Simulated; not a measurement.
## Relaxing NiTe2

These are results of DFT PBE, scalar-relativistic, plane waves, PAW, not measurements.

The start is a database structure of NiTe2, space group P-3m1 (No. 164).

Input of the last, converged step (default PAW datasets):

```yaml
crystal:
  lattice:
    - [3.8609982316, 0.0, 0.0]
    - [-1.9304991158, 3.3437225525, 0.0]
    - [0.0, 0.0, 5.297]
  atoms:
    - { symbol: Ni, position: [0.0, 0.0, 0.0] }
    - { symbol: Te, position: [0.3333333333, 0.6666666667, 0.25] }
    - { symbol: Te, position: [0.6666666667, 0.3333333333, 0.75] }
basis:
  ecutwfc: 420
kpoints:
  mp_grid: { grid: [12, 12, 10] }
hamiltonian:
  xc: pbe
scf:
  occupations: { method: gaussian, width: 0.1 }
output:
  forces: true
  stress: true
  eigenvalues: true
relax:
  adjacent_minimum: "off"
  f_tol: 0.01
  max_steps: 80
  cell: { stress_tol: 0.05 }
```

Launched as:

```bash
dft run input.yaml --threads 1 --pin off --max-ram 2560MiB --backend cpu --events-out ev --progress --plain --runs-dir out
```

The run took 110 s on 1 thread of Arm Neoverse V1, on a shared host, peak memory 0.54 GiB.

End of the output:

```
SCF converged after 7 iterations
Free energy (F): -19800.297570 eV
Harris-Foulkes:  -19800.297570 eV  (|F-HF|=2.18e-11)
Internal energy: -19800.288587 eV  (E = F + TS)
E sigma→0 (E₀):  -19800.293078 eV
Entropy (-TS):   -0.008983 eV (-2.994 meV/atom)
Fermi energy:    11.909766 eV
--- Per-component energies (eV) ---
  E_band       = -836.056686
  E_kinetic    = 644.974219
  E_local      = -7163.206748  (includes V_loc(G=0)·N_el)
  E_nonlocal   = 17.542896
  E_hartree    = 3636.549980
  E_xc         = -333.468447
  E_vxc        = -317.821705  (∫ρ·V_xc dr)
  E_paw        = -10957.405278  (= ΣΔE_a)
  E_vpaw       = -1290.645403  (= ΣTr[D̂ρ^β])
  E_aug_tail   = 0.000161  (compensation charges beyond the density's cutoff)
  E_ewald      = -5645.275370
  E_smearing   = -0.008983  (= −TS)
  E_closure    =  0.000000  (closes the sum)
  Σ components = -19800.297570   (vs F -19800.297570, Δ=0.00e0)
--- Forces (eV/Å), atoms counted from 1 ---
  atom   1  Ni     0.00000000     0.00000000     0.00000000
  atom   2  Te     0.00000000     0.00000000    -0.00119178
  atom   3  Te     0.00000000     0.00000000     0.00119178
  max |Σ_I F_I| component: 5.78e-19 eV/Å
--- Stress (GPa, compression-positive) ---
       -0.014737       0.000000       0.000000
        0.000000      -0.014737       0.000000
        0.000000       0.000000      -0.034145
  P = ⅓ Tr σ = -0.0212 GPa (-0.212 kbar)
--- Relaxed structure (4 steps of the walk, 3 accepted, 1 SCFs on fresh bases) ---
  F+E_penalty+E_count = -19800.29756964 eV   max|allowed force component| = 1.192e-3 eV/Å   (the final SCF, on the basis selected at the relaxed cell)
  cell:  # Å, volume = 69.9493 Å³
    - [3.888175, 0.000000, 0.000000]
    - [-1.944088, 3.367259, 0.000000]
    - [0.000000, 0.000000, 5.342703]
  atoms:
    - { symbol: Ni, position: [0.000000, 0.000000, 0.000000] }
    - { symbol: Te, position: [0.333333, 0.666667, 0.245066] }
    - { symbol: Te, position: [0.666667, 0.333333, 0.754934] }
```

Total energies depend on the potentials used, so only differences within one code and one set of settings carry meaning.

The result has space group P-3m1 (No. 164). Ni has 6 Te at 2.60 Å; Te has 3 Ni at 2.60 Å.

Against the elements it lies at -0.22 eV/atom. Formation energies are uncorrected and refer to the elements' standard structures at the same level.

The k mesh leaves about 4 meV/atom of noise in metals. Spin–orbit coupling is left out.

A structure relaxed within its symmetry needn't be a true minimum.